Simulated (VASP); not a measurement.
## AlAs: single point with HSE06

AlAs:

```xyz
2
Lattice="0.0000 2.8304 2.8304 2.8304 0.0000 2.8304 2.8304 2.8304 0.0000" Properties=species:S:1:pos:R:3 pbc="T T T"
As    4.2456    4.2456    4.2456
Al    0.0000    0.0000    0.0000
```

```json
{
  "Program": "VASP 6.6.1",
  "Task": "single point",
  "Functional": "HSE06",
  "Potentials or basis": "VASP PAW PBE potentials, release 64 (As, Al)",
  "Cutoff": "520 eV",
  "k mesh": "6 × 6 × 6",
  "Occupations": "gaussian, width 0.02 eV",
  "Spin": "spin-orbit coupling, no magnetisation",
  "Ladder": "free",
  "Grid for exact exchange (PRECFOCK)": "Fast",
  "Screening parameter": "0.2 1/A",
  "Further INCAR settings": "ALGO = Normal; EDIFF = 1e-07"
}
```

```yaml
Pressure: 0.7 GPa
Valence_electrons_inside_the_program's_atomic_spheres: As 2.96; Al 0.84
```

It took 12 min on 4 MPI ranks on Intel(R) Xeon(R) Platinum 8488C (Sapphire Rapids), with other jobs on the host, peak memory 0.39 GiB a rank.

Caveat: the PAW data sets were made with another functional, which shifts forces and pressure a little.
